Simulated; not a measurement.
# TiAu: a single-point run

Wanted: a converged single-point run for TiAu, and a check of what comes out. The structure is shown as the input types it.

Method: Kohn-Sham DFT, with the functional, basis and potentials that each input names (as first typed).

1 further run of the same task is left out (it didn't finish).

## (1) The structure to begin with

Symmetry: Pm-3m, No. 221, cubic system. The conventional cell has a = 3.142 Å, b = 3.142 Å, c = 3.142 Å, α = 90.00°, β = 90.00°, γ = 90.00°. Ti (site symmetry m-3m) has 8 Au at 2.72 Å as nearest neighbours. Au (site symmetry m-3m) has 8 Ti at 2.72 Å as nearest neighbours.

Coordinates:

```
CELL_PARAMETERS angstrom
3.14170 0.00000 0.00000
0.00000 3.14170 0.00000
0.00000 0.00000 3.14170
ATOMIC_POSITIONS crystal
Ti 0.50000 0.50000 0.50000
Au 0.00000 0.00000 0.00000
```

## (2) The run

input.yaml reads:

```yaml
crystal:
  lattice:
    - [3.1417024575, 0.0, 0.0]
    - [0.0, 3.1417024575, 0.0]
    - [0.0, 0.0, 3.1417024575]
  atoms:
    - { symbol: Ti, position: [0.5, 0.5, 0.5] }
    - { symbol: Au, position: [0.0, 0.0, 0.0] }
kpoints:
  mp_grid: { grid: [11, 11, 11] }
  band_path:
    path:
      - [0.0, 0.0, 0.0]
      - [0.0, 0.5, 0.0]
      - [0.5, 0.5, 0.0]
      - [0.0, 0.0, 0.0]
      - [0.5, 0.5, 0.5]
      - [0.0, 0.5, 0.0]
      - [0.5, 0.5, 0.5]
      - [0.5, 0.5, 0.0]
    npoints: 6
scf:
  occupations: { method: fermi_dirac, width: 0.05 }
  max_iter: 60
hamiltonian:
  xc: r2scan
  pseudopotentials: { kind: all_electron, lapw: { basis_error: 0.001 } }
  hubbard: { sites: [{ species: Ti, l: d, u_eff: 20.0 }] }
output:
  forces: true
  stress: true
  eigenvalues: true
  populations: true
```

On the command line:

```console
> dft run input.yaml --threads 1 --pin off --max-ram 2048MiB --backend cpu --events-out ev --progress --plain --runs-dir out
```

Q: Will this input give a usable result? If not, why, and what should change?

The program finished normally, with warnings (filled band counts differ across k points). It gives a pressure of 43 GPa, which is large; a structure far from rest gives such values too, whatever the setting.

Look at the input: hamiltonian.hubbard.sites is [{species: Ti, l: d, u_eff: 20.0}]. The U is far outside the few eV that correlated shells need; it reshapes the shell's occupations.

Run again and compare: delete hamiltonian.hubbard.sites.

Run times: of two timed runs behind this (inputs of 2 atoms), the shorter took 19 s of wall time and the longer 29 s, on one thread of Intel Xeon Platinum 8488C (Sapphire Rapids). The hosts were shared with other jobs. The program was a development build.
